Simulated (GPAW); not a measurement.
Mg:

```
CELL_PARAMETERS angstrom
3.20930 0.00000 0.00000
-1.60465 2.77934 0.00000
0.00000 0.00000 5.21030
ATOMIC_POSITIONS crystal
Mg 0.66667 0.33333 0.75000
Mg 0.33333 0.66667 0.25000
```

```yaml
Program: GPAW 26.7.0
Task: relaxation of cell and atoms
Functional: BLYP
Dispersion: D3(BJ)
Potentials_or_basis: PAW data sets generated in the run's folder for this functional
Cutoff: 800 eV
Basis: pw
k_mesh: 10 × 10 × 5
Occupations: fermi-dirac, width 0.05 eV
Spin: no spin polarisation
```

At the start: pressure -3.9 GPa; volume 23.24 Å³/atom.

Where does the relaxation end?

Over 8 steps the energy falls by 41.1 meV/atom and the volume is 20.52 Å³/atom (-11.7 %); space group P6_3/mmc (No. 194, to 0.05 Å).

The path:
| step | energy change (eV) | largest force (eV/Å) | pressure (GPa) | volume (Å³) |
| --- | --- | --- | --- | --- |
| 1 | 0.0000 | 0.0000 | -3.91 | 46.47 |
| 2 | -0.0136 | 0.0000 | -3.62 | 45.91 |
| 3 | -0.0778 | 0.0000 | 1.02 | 40.10 |
| 4 | -0.0800 | 0.0000 | -0.03 | 41.09 |
| 5 | -0.0804 | 0.0000 | 0.06 | 41.00 |
| 6 | -0.0815 | 0.0000 | 0.24 | 40.83 |
| 7 | -0.0820 | 0.0000 | 0.18 | 40.89 |
| 8 | -0.0821 | 0.0000 | 0.04 | 41.04 |

Final structure:
```xyz
2
Lattice="3.0482 0.0000 0.0000 -1.5241 2.6398 0.0000 0.0000 0.0000 5.1002" Properties=species:S:1:pos:R:3 pbc="T T T"
Mg    1.5241    0.8799    3.8252
Mg    0.0000    1.7599    1.2751
```

Caveat: the real-space grid changes only in steps as the cell moves; the volume moved by -12 % from the deposited cell, more than functionals usually miss; pairwise dispersion overbinds metals, which lowers pressure and volume.

Time and hardware: the BLYP+D3(BJ) cell relaxation behind this (2 atoms in its input) took 5 min on one thread of Arm Neoverse V1. The host was shared with other jobs, which can slow a run.
